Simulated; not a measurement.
This script for a comparison of functionals at one structure of BaTiO₃, space group Pm-3m with the program's Python interface holds a mistake.

`xc_batio3.py`:
```python
# -*- coding: utf-8 -*-
"""One structure of BaTiO3 under several functionals."""

import csv

import dft
import numpy as np

vectors = np.array([
    [4.006, 0.0, 0.0],
    [0.0, 4.006, 0.0],
    [0.0, 0.0, 4.006],
])
crystal = (
    dft.Lattice.of(vectors)
    .atom("Ba", (0.5, 0.5, 0.5))
    .atom("Ti", (0.0, 0.0, 0.0))
    .atom("O", (0.5, 0.0, 0.0))
    .atom("O", (0.0, 0.5, 0.0))
    .atom("O", (0.0, 0.0, 0.5))
)

calculation = (
    crystal.calculation()
    .pseudopotentials("paw")
    .basis(510)
    .occupations("fixed")
    .band_table()  # levels at the mesh points
)

rows = []
for value in ["pbe", "revpbe", "blyp", "pbesol"]:
    rep = calculation.functional(value).run(threads=1, pin="off").report
    rows.append((value, rep["free_energy_ev"] / len(rep["lattice"]["sites"]), rep["n_iterations"], rep["gap_by_band_count_ev"], rep["n_kpoints"]))

with open("xc.csv", "w", newline="") as handle:
    writer = csv.writer(handle)
    writer.writerow(["functional", "F/atom (eV)", "iterations", "gap by band count (eV)", "k-points"])
    writer.writerows([round(v, 5) if isinstance(v, float) else v for v in row] for row in rows)
print(open("xc.csv").read())
```

```console
$ python xc_batio3.py
Traceback (most recent call last):
  File "xc_batio3.py", line 33, in <module>
    rep = calculation.functional(value).run(threads=1, pin="off").report
          ~~~~~~~~~~~~~~~~~~~~~~~~~~~~~~~~~^^^^^^^^^^^^^^^^^^^^^^
  ...
dft.errors.InputError: no k-points: add .kpoints(mesh), or .kpoints with spacing=, density= or length=, or points= for k-points listed one by one  [kpoints.mp_grid]
```
(Library frames cut from the traceback.)

Find the fault and give the corrected script.

The fault: the k-points aren't stated. The correction:

```diff
--- before
+++ after
@@ -26,2 +26,3 @@
     .basis(510)
+    .kpoints(4, 4, 4)  # the mesh must be finer for metals
     .occupations("fixed")
```

With that change:

```console
$ python xc_batio3.py
functional,F/atom (eV),iterations,gap by band count (eV),k-points
pbe,-2031.91265,6,1.7862,10
revpbe,-2034.61393,7,1.81223,10
blyp,-2038.14512,7,1.81286,10
pbesol,-2005.48775,7,1.74243,10
```

Reading the output:
- Spin is left out of this run.
- Semilocal gaps usually lie well under measured ones.
- This is a high-temperature or high-pressure form, not the ambient phase.
- The structure is a deposited one; some such entries were measured under pressure or heat, so a shift against it needn't be the functional's error alone.
- Gaps and levels are Kohn-Sham values on a finite set of k-points, without spin-orbit coupling.
- Total energies of different functionals can't be compared; pressures, moments and gaps at this one structure can.
- It ran for 5.4 s on 1 thread of Arm Neoverse V2 (shared host), peak memory 0.4 GiB.
